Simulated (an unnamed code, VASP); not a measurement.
# AlPt in VASP and in the unnamed code

```xyz
2
Lattice="3.0602 0.0000 0.0000 0.0000 3.0602 0.0000 0.0000 0.0000 3.0602" Properties=species:S:1:pos:R:3 pbc="T T T"
Al    0.0034    0.0588    0.0526
Pt    1.5267    1.4713    1.4775
```

Change from the starting cell: all atoms moved at random, sigma 0.15 Å a component.

Alike in both runs: task single point; functional PBEsol; k mesh 12 × 12 × 12; occupations gaussian, width 0.15 eV; no spin polarisation.

|  | VASP | unnamed code |
| --- | --- | --- |
| version | VASP 6.6.1 | unnamed code |
| potentials or method | VASP PAW PBE potentials, release 64 (Al, Pt) | scalar-relativistic, plane waves, PAW |
| plane-wave cutoff (eV) | 520 | 420 |
| valence electrons in the cell | 13 | 21 |

```tsv
	VASP	unnamed code	unnamed code less VASP
gap on the k mesh at the Fermi level (eV)	none	none	-
pressure (GPa)	1.7	1.8	+0.04
largest component of the traceless stress (GPa)	1.76	1.74	-0.017
rms of the force components (eV/Å)	0.431	0.427	-0.0046
```

Atom by atom the forces differ by 0.005 eV/Å (rms over components). A gap of «none» marks a metal or a gap that the smearing closes. The functional is the same, so the differences come from potentials, cutoffs and numerics. The two sets of potentials don't hold the same shells in valence.

Caveats: the PAW data sets were made with another functional, which shifts forces and pressure a little (VASP). Spin-orbit coupling is left out, which matters for the levels of Pt.

Run times:

|  | VASP | unnamed code |
| --- | --- | --- |
| wall time | not given | 25 s |
| run on | 1 core | 1 thread |
| processor | Intel Xeon 6975P-C (Granite Rapids) | Arm Neoverse V2 |
| launch command | `mpirun -np 1 vasp_std > vasp.out` | `dft run input.yaml --threads 1 --pin off --max-ram 2560MiB --backend cpu --events-out ev --progress --plain --runs-dir out` |

Each run was timed once on a host shared with other jobs, which can slow it. A time includes anything else that the run computed. The unnamed code was a development build.
